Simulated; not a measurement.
**AlGaP2: shifting one sublattice**

Aim: for AlGaP2, measure how stiffly every Al atom is held.

Computed with an electronic-structure code (DFT PBE, scalar-relativistic, plane waves, PAW, unless a step's input says otherwise).

### Step 1. The starting structure

Symmetry: P-4m2, No. 115, tetragonal system. Conventional cell: a = 3.865 Å, b = 3.865 Å, c = 5.456 Å, α = 90.00°, β = 90.00°, γ = 90.00°. Around Al (site symmetry -4m2) lie 4 P at 2.36 Å. Ga (site symmetry -4m2) has 4 P at 2.37 Å as nearest neighbours. Around P (site symmetry 2mm) lie 2 Al at 2.36 Å and 2 Ga at 2.37 Å.

As a file:

```cif
data_structure
_symmetry_space_group_name_H-M 'P-4m2'
_symmetry_Int_Tables_number 115
_cell_length_a 3.8655
_cell_length_b 3.8655
_cell_length_c 5.4556
_cell_angle_alpha 90.000
_cell_angle_beta 90.000
_cell_angle_gamma 90.000
_cell_volume 81.52
loop_
_atom_site_label
_atom_site_type_symbol
_atom_site_symmetry_multiplicity
_atom_site_Wyckoff_symbol
_atom_site_fract_x
_atom_site_fract_y
_atom_site_fract_z
_atom_site_occupancy
Al1 Al 1 c 0.50000 0.50000 0.50000 1
Ga1 Ga 1 a 0.00000 0.00000 0.00000 1
P1 P 2 g 0.00000 0.50000 0.25039 1
```

It goes back to an entry of the Materials Project, which need not be the stable form.

The cell is taken as given, not relaxed at this level.

### Step 2. Zero of energy

Reference values: F = -5833.8728 eV; pressure 2.23 GPa; largest force 0.068 eV/Å; gap on the mesh 1.62 eV. It was computed beforehand with the settings of the runs below.

### Step 3. Next: shifting one sublattice

Every Al atom is moved by x along the Cartesian unit vector (-0.817, 0.000, -0.576); the cell and all other atoms stay fixed. Forces below are components along that vector, summed over the moved atoms.

### Step 4. x = -0.500 Å

Input file input.yaml:

```yaml
crystal:
  lattice:
    - [3.86549234, 0.0, 0.0]
    - [0.0, 3.86549234, 0.0]
    - [0.0, 0.0, 5.45560781]
  atoms:
    - { symbol: Al, position: [0.605739499, 0.5, 0.5527870189] }
    - { symbol: Ga, position: [0.0, 0.0, 0.0] }
    - { symbol: P, position: [0.0, 0.5, 0.2503912] }
    - { symbol: P, position: [0.5, 0.0, 0.7496088] }
basis:
  ecutwfc: 350.0
kpoints:
  mp_grid: { grid: [4, 4, 4] }
hamiltonian:
  xc: pbe
scf:
  occupations: { method: gaussian, width: 0.05 }
output:
  forces: true
  stress: true
  eigenvalues: true
```

Launch:

```
$ dft run input.yaml --threads 1 --pin off --max-ram 2560MiB --backend cpu --events-out ev --progress --plain --runs-dir out
```

The log of the run, shortened:

```text
Warning: basis.ecutwfc = 350 eV is below the records' recommended 420 eV, and the density's cutoff is lower with it unless basis.ecutrho_ratio is high enough to keep the records' density cutoff: compare with a run at a higher cutoff
Warning: RAYON_NUM_THREADS=1 ignored (pool sized by the plan → 1); use --threads N
[...]
Pseudopotentials: kind: paw
Pseudopotential: Al, paw, valence charge 3, recommended cutoff 420 eV (normal), Al.paw
Pseudopotential: Ga, paw, valence charge 13, recommended cutoff 420 eV (normal), Ga.paw
Pseudopotential: P, paw, valence charge 5, recommended cutoff 420 eV (normal), P.paw
Functional definition: PBE
[...]
Crystal: 4 atoms, lattice volume = 81.518 Å³
Basis set: ecut = 350 eV, 1229 PW (Γ), exchange–correlation on 48×48×72 points (8 copies of the dense FFT grid, shifted against one another)
Bands: 17, of which v1, the nominal top of the filled ones, is band 13 counted from 1 (12 counted from 0)
Symmetry: 2 space group operations
Space group: Pm (ITA 6), of the structure as read, at distance tolerance 4.3e-5 Å
k-points: 30 of 64 (time reversal used)
[...]
SCF iter   1: F=—  HF=-5833.055679 eV  |F-HF|=—  |Δ(HF+E_count)|=         —  Δρ=1.66e-3  dr2=2.27e-3  ethr=1.77e-3  ⟨swp⟩=7.1  Hψ=3249  notcnv=0
[...]
SCF iter   7: F=-5833.053831 eV  HF=-5833.053831 eV  |F-HF|=4.69e-8  |Δ(HF+E_count)|=   2.68e-7  Δρ=9.67e-6  dr2=9.31e-8  ethr=3.85e-10  ⟨swp⟩=4.6  Hψ=2808  notcnv=0
[...]
SCF converged after 7 iterations
Free energy (F): -5833.053831 eV
[...]
E sigma→0 (E₀):  -5833.053397 eV
Entropy (-TS):   -0.000867 eV (-0.217 meV/atom)
Fermi energy:    6.685035 eV
[...]
--- Forces (eV/Å), atoms counted from 1 ---
  atom   1  Al    -1.48361731     0.00000000    -1.89783031
  atom   2  Ga    -0.14106897     0.00000000     0.93535856
  atom   3  P      1.66894070     0.00000000     0.07466312
  atom   4  P     -0.04423100     0.00000000     0.88779887
[...]
--- Stress (GPa, compression-positive) ---
        2.835006       0.000000      -3.074851
        0.000000       7.177092       0.000000
       -3.074861       0.000000       3.607947
  P = ⅓ Tr σ = 4.5400 GPa (45.400 kbar)
--- Band table (eV; the first three rows and the last of 30) ---
  k-point 0: bands = ["-8.4391", "-8.3639", "-8.3509", "-8.3121", "-8.2724", "-6.1113", "-3.2962", "0.0093", "3.2147", "3.7085", "5.6316", "5.8158", "6.6784", "7.3867", "7.6091", "8.9120", "10.3336"]
[...]
```

Run time: 3.6 s. Hardware: 1 thread of Intel Xeon Platinum 8175M at 2.50GHz (Skylake/Cascade Lake), shared host; peak memory 0.41 GiB.

### Step 5. Point x = 0.375 Å

input.yaml, as its differences from that of step 4:

```diff
@@ -6,3 +6,3 @@
   atoms:
-    - { symbol: Al, position: [0.605739499, 0.5, 0.5527870189] }
+    - { symbol: Al, position: [0.4206953758, 0.5, 0.4604097358] }
     - { symbol: Ga, position: [0.0, 0.0, 0.0] }
```

Launch:

```
$ dft run input.yaml --threads 1 --pin off --max-ram 2560MiB --backend cpu --events-out ev --progress --plain --runs-dir out
```

The log of the run, shortened:

```text
[...]
SCF converged after 6 iterations
Free energy (F): -5832.701560 eV
[...]
E sigma→0 (E₀):  -5832.701560 eV
Fermi energy:    6.669667 eV
[...]
--- Forces (eV/Å), atoms counted from 1 ---
  atom   1  Al     5.85975583     0.00000000     4.84331627
  atom   2  Ga     0.21598496     0.00000000    -0.65288836
  atom   3  P     -5.52532491     0.00000000    -3.05811058
  atom   4  P     -0.55042221     0.00000000    -1.13234908
[...]
--- Stress (GPa, compression-positive) ---
       13.718469       0.000000       9.529891
        0.000000       0.069340       0.000000
        9.529904       0.000000       5.525753
  P = ⅓ Tr σ = 6.4379 GPa (64.379 kbar)
--- Band table (eV; the first three rows and the last of 30) ---
  k-point 0: bands = ["-8.4404", "-8.3660", "-8.3481", "-8.3114", "-8.2735", "-6.1045", "-3.3304", "0.0077", "3.4107", "3.6357", "5.5219", "6.1879", "6.3889", "7.4540", "7.7237", "8.8332", "10.0485"]
[...]
```

Wall time 3.8 s (1 thread of Intel Xeon Platinum 8175M at 2.50GHz (Skylake/Cascade Lake), shared host); peak memory 0.4 GiB.

### Step 6. At x = -0.250 Å

input.yaml, as its differences from that of step 5:

```diff
@@ -6,3 +6,3 @@
   atoms:
-    - { symbol: Al, position: [0.4206953758, 0.5, 0.4604097358] }
+    - { symbol: Al, position: [0.5528697495, 0.5, 0.5263935095] }
     - { symbol: Ga, position: [0.0, 0.0, 0.0] }
```

Launch:

```
$ dft run input.yaml --threads 1 --pin off --max-ram 2560MiB --backend cpu --events-out ev --progress --plain --runs-dir out
```

The log of the run, shortened:

```text
Warning: basis.ecutwfc = 350 eV is below the records' recommended 420 eV, and the density's cutoff is lower with it unless basis.ecutrho_ratio is high enough to keep the records' density cutoff: compare with a run at a higher cutoff
Warning: RAYON_NUM_THREADS=1 ignored (pool sized by the plan → 1); use --threads N
[...]
Pseudopotentials: kind: paw
Pseudopotential: Al, paw, valence charge 3, recommended cutoff 420 eV (normal), Al.paw
Pseudopotential: Ga, paw, valence charge 13, recommended cutoff 420 eV (normal), Ga.paw
Pseudopotential: P, paw, valence charge 5, recommended cutoff 420 eV (normal), P.paw
Functional definition: PBE
[...]
Crystal: 4 atoms, lattice volume = 81.518 Å³
Basis set: ecut = 350 eV, 1229 PW (Γ), exchange–correlation on 48×48×72 points (8 copies of the dense FFT grid, shifted against one another)
Bands: 17, of which v1, the nominal top of the filled ones, is band 13 counted from 1 (12 counted from 0)
Symmetry: 2 space group operations
[...]
SCF iter   1: F=—  HF=-5833.604844 eV  |F-HF|=—  |Δ(HF+E_count)|=         —  Δρ=1.36e-3  dr2=1.36e-3  ethr=1.77e-3  ⟨swp⟩=7.1  Hψ=3260  notcnv=0
[...]
SCF iter   7: F=-5833.603107 eV  HF=-5833.603107 eV  |F-HF|=1.22e-8  |Δ(HF+E_count)|=   2.85e-9  Δρ=5.27e-6  dr2=2.53e-8  ethr=3.85e-10  ⟨swp⟩=6.4  Hψ=2525  notcnv=0
[...]
SCF converged after 7 iterations
Free energy (F): -5833.603107 eV
[...]
E sigma→0 (E₀):  -5833.603107 eV
Fermi energy:    6.809260 eV
[...]
--- Forces (eV/Å), atoms counted from 1 ---
  atom   1  Al    -1.30713983     0.00000000    -1.39530074
  atom   2  Ga    -0.10971803     0.00000000     0.46638895
  atom   3  P      1.30469181     0.00000000     0.34850805
  atom   4  P      0.11217289     0.00000000     0.58039497
[...]
--- Stress (GPa, compression-positive) ---
        1.805688       0.000000      -2.344917
        0.000000       5.025335       0.000000
       -2.344917       0.000000       2.443767
  P = ⅓ Tr σ = 3.0916 GPa (30.916 kbar)
--- Band table (eV; the first three rows and the last of 30) ---
  k-point 0: bands = ["-8.3926", "-8.3130", "-8.3061", "-8.2641", "-8.2275", "-6.0008", "-3.2987", "0.0149", "3.4489", "3.7242", "5.7943", "5.8752", "6.4099", "7.6064", "7.7914", "8.8595", "10.2057"]
[...]
```

Run time: 3.8 s. Hardware: 1 thread of Intel Xeon Platinum 8175M at 2.50GHz (Skylake/Cascade Lake), shared host; peak memory 0.37 GiB.

### Step 7. Point x = 0.125 Å

input.yaml, as its differences from that of step 6:

```diff
@@ -6,3 +6,3 @@
   atoms:
-    - { symbol: Al, position: [0.5528697495, 0.5, 0.5263935095] }
+    - { symbol: Al, position: [0.4735651253, 0.5, 0.4868032453] }
     - { symbol: Ga, position: [0.0, 0.0, 0.0] }
```

Launch:

```
$ dft run input.yaml --threads 1 --pin off --max-ram 2560MiB --backend cpu --events-out ev --progress --plain --runs-dir out
```

The log of the run, shortened:

```text
Warning: basis.ecutwfc = 350 eV is below the records' recommended 420 eV, and the density's cutoff is lower with it unless basis.ecutrho_ratio is high enough to keep the records' density cutoff: compare with a run at a higher cutoff
Warning: RAYON_NUM_THREADS=1 ignored (pool sized by the plan → 1); use --threads N
[...]
Pseudopotentials: kind: paw
Pseudopotential: Al, paw, valence charge 3, recommended cutoff 420 eV (normal), Al.paw
Pseudopotential: Ga, paw, valence charge 13, recommended cutoff 420 eV (normal), Ga.paw
Pseudopotential: P, paw, valence charge 5, recommended cutoff 420 eV (normal), P.paw
Functional definition: PBE
[...]
Crystal: 4 atoms, lattice volume = 81.518 Å³
Basis set: ecut = 350 eV, 1229 PW (Γ), exchange–correlation on 48×48×72 points (8 copies of the dense FFT grid, shifted against one another)
Bands: 17, of which v1, the nominal top of the filled ones, is band 13 counted from 1 (12 counted from 0)
Symmetry: 2 space group operations
[...]
SCF iter   1: F=—  HF=-5833.775305 eV  |F-HF|=—  |Δ(HF+E_count)|=         —  Δρ=1.34e-3  dr2=1.41e-3  ethr=1.77e-3  ⟨swp⟩=7.1  Hψ=3217  notcnv=0
[...]
SCF iter   7: F=-5833.773483 eV  HF=-5833.773483 eV  |F-HF|=1.33e-7  |Δ(HF+E_count)|=   5.32e-8  Δρ=8.52e-6  dr2=8.80e-8  ethr=3.85e-10  ⟨swp⟩=6.4  Hψ=2589  notcnv=0
[...]
SCF converged after 7 iterations
Free energy (F): -5833.773483 eV
[...]
E sigma→0 (E₀):  -5833.773483 eV
Fermi energy:    6.772331 eV
[...]
--- Forces (eV/Å), atoms counted from 1 ---
  atom   1  Al     1.26859588     0.00000000     1.13683780
  atom   2  Ga     0.07174187     0.00000000    -0.21855963
  atom   3  P     -1.19129897     0.00000000    -0.47218363
  atom   4  P     -0.14904136     0.00000000    -0.44610131
[...]
--- Stress (GPa, compression-positive) ---
        4.308691       0.000000       2.063137
        0.000000       1.403146       0.000000
        2.063137       0.000000       2.032578
  P = ⅓ Tr σ = 2.5815 GPa (25.815 kbar)
--- Band table (eV; the first three rows and the last of 30) ---
  k-point 0: bands = ["-8.3781", "-8.2971", "-8.2924", "-8.2492", "-8.2133", "-5.9678", "-3.2987", "0.0190", "3.5641", "3.6836", "5.8189", "6.0887", "6.1337", "7.6731", "7.8550", "8.8538", "10.1903"]
[...]
```

Wall time 3.6 s (1 thread of Intel Xeon Platinum 8175M at 2.50GHz (Skylake/Cascade Lake), shared host); peak memory 0.4 GiB.

### Step 8. Point x = 0.500 Å

input.yaml, as its differences from that of step 7:

```diff
@@ -6,3 +6,3 @@
   atoms:
-    - { symbol: Al, position: [0.4735651253, 0.5, 0.4868032453] }
+    - { symbol: Al, position: [0.394260501, 0.5, 0.4472129811] }
     - { symbol: Ga, position: [0.0, 0.0, 0.0] }
```

Launch:

```
$ dft run input.yaml --threads 1 --pin off --max-ram 2560MiB --backend cpu --events-out ev --progress --plain --runs-dir out
```

The log of the run, shortened:

```text
[...]
SCF converged after 7 iterations
Free energy (F): -5831.460867 eV
[...]
E sigma→0 (E₀):  -5831.460865 eV
Entropy (-TS):   -0.000004 eV (-0.001 meV/atom)
Fermi energy:    6.628184 eV
[...]
--- Forces (eV/Å), atoms counted from 1 ---
  atom   1  Al     9.84615666     0.00000000     7.87062025
  atom   2  Ga     0.27038253     0.00000000    -0.88096860
  atom   3  P     -9.36159467     0.00000000    -5.60800906
  atom   4  P     -0.75495772     0.00000000    -1.38167028
[...]
--- Stress (GPa, compression-positive) ---
       23.010945       0.000000      16.072133
        0.000000      -0.107181       0.000000
       16.072145       0.000000       9.536947
  P = ⅓ Tr σ = 10.8136 GPa (108.136 kbar)
--- Band table (eV; the first three rows and the last of 30) ---
  k-point 0: bands = ["-8.5003", "-8.4302", "-8.4033", "-8.3706", "-8.3311", "-6.2242", "-3.3565", "0.0081", "3.3589", "3.5310", "5.4132", "6.1572", "6.5120", "7.3307", "7.6206", "8.8036", "9.9665"]
[...]
```

Wall time 3.8 s (1 thread of Intel Xeon Platinum 8175M at 2.50GHz (Skylake/Cascade Lake), shared host); peak memory 0.41 GiB.

### Step 9. At x = -0.375 Å

input.yaml, as its differences from that of step 8:

```diff
@@ -6,3 +6,3 @@
   atoms:
-    - { symbol: Al, position: [0.394260501, 0.5, 0.4472129811] }
+    - { symbol: Al, position: [0.5793046242, 0.5, 0.5395902642] }
     - { symbol: Ga, position: [0.0, 0.0, 0.0] }
```

Launch:

```
$ dft run input.yaml --threads 1 --pin off --max-ram 2560MiB --backend cpu --events-out ev --progress --plain --runs-dir out
```

The log of the run, shortened:

```text
[...]
SCF converged after 7 iterations
Free energy (F): -5833.342417 eV
[...]
E sigma→0 (E₀):  -5833.342417 eV
Fermi energy:    6.766575 eV
[...]
--- Forces (eV/Å), atoms counted from 1 ---
  atom   1  Al    -1.50920567     0.00000000    -1.75865955
  atom   2  Ga    -0.13992663     0.00000000     0.71675726
  atom   3  P      1.57729448     0.00000000     0.25697783
  atom   4  P      0.07182656     0.00000000     0.78491905
[...]
--- Stress (GPa, compression-positive) ---
        2.286139       0.000000      -2.864680
        0.000000       6.219664       0.000000
       -2.864680       0.000000       3.029278
  P = ⅓ Tr σ = 3.8450 GPa (38.450 kbar)
--- Band table (eV; the first three rows and the last of 30) ---
  k-point 0: bands = ["-8.4141", "-8.3363", "-8.3267", "-8.2861", "-8.2483", "-6.0513", "-3.2966", "0.0111", "3.3306", "3.7291", "5.7072", "5.8380", "6.5774", "7.5031", "7.7045", "8.8778", "10.2823"]
[...]
```

Wall time 3.6 s (1 thread of Intel Xeon Platinum 8175M at 2.50GHz (Skylake/Cascade Lake), shared host); peak memory 0.4 GiB.

### Step 10. At x = 0.250 Å

input.yaml, as its differences from that of step 9:

```diff
@@ -6,3 +6,3 @@
   atoms:
-    - { symbol: Al, position: [0.5793046242, 0.5, 0.5395902642] }
+    - { symbol: Al, position: [0.4471302505, 0.5, 0.4736064905] }
     - { symbol: Ga, position: [0.0, 0.0, 0.0] }
```

Launch:

```
$ dft run input.yaml --threads 1 --pin off --max-ram 2560MiB --backend cpu --events-out ev --progress --plain --runs-dir out
```

The log of the run, shortened:

```text
[...]
SCF converged after 6 iterations
Free energy (F): -5833.419499 eV
[...]
E sigma→0 (E₀):  -5833.419499 eV
Fermi energy:    6.717068 eV
[...]
--- Forces (eV/Å), atoms counted from 1 ---
  atom   1  Al     3.13664420     0.00000000     2.69291556
  atom   2  Ga     0.14645521     0.00000000    -0.43405426
  atom   3  P     -2.94293674     0.00000000    -1.44717362
  atom   4  P     -0.34017589     0.00000000    -0.81170130
[...]
--- Stress (GPa, compression-positive) ---
        7.802330       0.000000       5.081586
        0.000000       0.578006       0.000000
        5.081583       0.000000       3.176071
  P = ⅓ Tr σ = 3.8521 GPa (38.521 kbar)
--- Band table (eV; the first three rows and the last of 30) ---
  k-point 0: bands = ["-8.4006", "-8.3225", "-8.3121", "-8.2718", "-8.2351", "-6.0177", "-3.3100", "0.0133", "3.4838", "3.6851", "5.6564", "6.1584", "6.2588", "7.5825", "7.8021", "8.8483", "10.1251"]
[...]
```

Run time: 3.8 s. Hardware: 1 thread of Intel Xeon Platinum 8175M at 2.50GHz (Skylake/Cascade Lake), shared host; peak memory 0.4 GiB.

### Step 11. Point x = -0.125 Å

input.yaml, as its differences from that of step 10:

```diff
@@ -6,3 +6,3 @@
   atoms:
-    - { symbol: Al, position: [0.4471302505, 0.5, 0.4736064905] }
+    - { symbol: Al, position: [0.5264348747, 0.5, 0.5131967547] }
     - { symbol: Ga, position: [0.0, 0.0, 0.0] }
```

Launch:

```
$ dft run input.yaml --threads 1 --pin off --max-ram 2560MiB --backend cpu --events-out ev --progress --plain --runs-dir out
```

The log of the run, shortened:

```text
[...]
SCF converged after 8 iterations
Free energy (F): -5833.795972 eV
[...]
E sigma→0 (E₀):  -5833.795972 eV
Fermi energy:    6.826558 eV
[...]
--- Forces (eV/Å), atoms counted from 1 ---
  atom   1  Al    -0.82640951     0.00000000    -0.82308262
  atom   2  Ga    -0.06212668     0.00000000     0.22722282
  atom   3  P      0.79887731     0.00000000     0.30964876
  atom   4  P      0.08966518     0.00000000     0.28621129
[...]
--- Stress (GPa, compression-positive) ---
        1.783138       0.000000      -1.414621
        0.000000       3.736440       0.000000
       -1.414625       0.000000       1.941735
  P = ⅓ Tr σ = 2.4871 GPa (24.871 kbar)
--- Band table (eV; the first three rows and the last of 30) ---
  k-point 0: bands = ["-8.3775", "-8.2961", "-8.2923", "-8.2487", "-8.2128", "-5.9656", "-3.2972", "0.0192", "3.5554", "3.6929", "5.8918", "5.9369", "6.2131", "7.6770", "7.8530", "8.8549", "10.1917"]
[...]
```

Run time: 4.1 s. Hardware: 1 thread of Intel Xeon Platinum 8175M at 2.50GHz (Skylake/Cascade Lake), shared host; peak memory 0.41 GiB.

### Step 12. Point x = 0.438 Å

input.yaml, as its differences from that of step 11:

```diff
@@ -6,3 +6,3 @@
   atoms:
-    - { symbol: Al, position: [0.5264348747, 0.5, 0.5131967547] }
+    - { symbol: Al, position: [0.4074779384, 0.5, 0.4538113585] }
     - { symbol: Ga, position: [0.0, 0.0, 0.0] }
```

Launch:

```
$ dft run input.yaml --threads 1 --pin off --max-ram 2560MiB --backend cpu --events-out ev --progress --plain --runs-dir out
```

The log of the run, shortened:

```text
Warning: basis.ecutwfc = 350 eV is below the records' recommended 420 eV, and the density's cutoff is lower with it unless basis.ecutrho_ratio is high enough to keep the records' density cutoff: compare with a run at a higher cutoff
Warning: RAYON_NUM_THREADS=1 ignored (pool sized by the plan → 1); use --threads N
[...]
Pseudopotentials: kind: paw
Pseudopotential: Al, paw, valence charge 3, recommended cutoff 420 eV (normal), Al.paw
Pseudopotential: Ga, paw, valence charge 13, recommended cutoff 420 eV (normal), Ga.paw
Pseudopotential: P, paw, valence charge 5, recommended cutoff 420 eV (normal), P.paw
Functional definition: PBE
[...]
Crystal: 4 atoms, lattice volume = 81.518 Å³
Basis set: ecut = 350 eV, 1229 PW (Γ), exchange–correlation on 48×48×72 points (8 copies of the dense FFT grid, shifted against one another)
Bands: 17, of which v1, the nominal top of the filled ones, is band 13 counted from 1 (12 counted from 0)
Symmetry: 2 space group operations
[...]
SCF iter   1: F=—  HF=-5832.161003 eV  |F-HF|=—  |Δ(HF+E_count)|=         —  Δρ=1.47e-3  dr2=1.34e-3  ethr=1.77e-3  ⟨swp⟩=7.0  Hψ=3249  notcnv=0
[...]
SCF iter   7: F=-5832.159125 eV  HF=-5832.159125 eV  |F-HF|=8.83e-9  |Δ(HF+E_count)|=   3.96e-8  Δρ=4.73e-6  dr2=2.71e-8  ethr=3.85e-10  ⟨swp⟩=6.8  Hψ=2515  notcnv=0
[...]
SCF converged after 7 iterations
Free energy (F): -5832.159125 eV
[...]
E sigma→0 (E₀):  -5832.159125 eV
Fermi energy:    6.648351 eV
[...]
--- Forces (eV/Å), atoms counted from 1 ---
  atom   1  Al     7.66160254     0.00000000     6.22410827
  atom   2  Ga     0.24572170     0.00000000    -0.76542657
  atom   3  P     -7.25246157     0.00000000    -4.19145546
  atom   4  P     -0.65488139     0.00000000    -1.26724569
[...]
--- Stress (GPa, compression-positive) ---
       17.875127       0.000000      12.489589
        0.000000      -0.060019       0.000000
       12.489603       0.000000       7.290969
  P = ⅓ Tr σ = 8.3687 GPa (83.687 kbar)
--- Band table (eV; the first three rows and the last of 30) ---
  k-point 0: bands = ["-8.4681", "-8.3958", "-8.3737", "-8.3389", "-8.3002", "-6.1608", "-3.3430", "0.0067", "3.3814", "3.5905", "5.4646", "6.1811", "6.4521", "7.3890", "7.6752", "8.8205", "10.0077"]
[...]
```

It took 3.7 s on 1 thread of Intel Xeon Platinum 8175M at 2.50GHz (Skylake/Cascade Lake), shared host; peak memory 0.4 GiB.

### Step 13. The scan collected

All points in order; energies are free energies above the reference cell:

```
 x (Å)  ΔE (meV/cell)  force on the moved atoms (eV/Å)  pressure (GPa)  gap on the mesh (eV)
-0.500          818.9                            2.306             4.5                  0.01
-0.375          530.4                            2.247             3.8                  0.38
-0.250          269.7                            1.872             3.1                  0.80
-0.125           76.8                            1.150             2.5                  1.23
 0.000            0.0                            0.000             2.2                  1.62
 0.125           99.3                           -1.692             2.6                  1.28
 0.250          453.3                           -4.115             3.9                  0.92
 0.375         1171.2                           -7.580             6.4                  0.56
 0.438         1713.6                           -9.848             8.4                  0.39
 0.500         2411.9                          -12.582            10.8                  0.23
```

### Step 14. Results

| quantity | value |
| --- | --- |
| force constant along x, over ±0.125 Å | 11.37 eV/Å² |

What this shows: The settings of these runs were drawn from a wide range and may not be converged. Near the site the force constant is 11.37 eV/Å²; for the mass of Al against a rigid frame that is a vibration of about 338 cm⁻¹. The step of 0.12 Å is wide, so anharmonic terms mix in. No sampled point lies below the undisturbed cell. The well is lopsided: x = 0.500 Å costs 2412 meV against 819 meV on the other side, and the dearer side brings atoms closer together. The gap on the mesh stays between 0.01 and 1.62 eV. The settings are coarse, so take the values as rough.
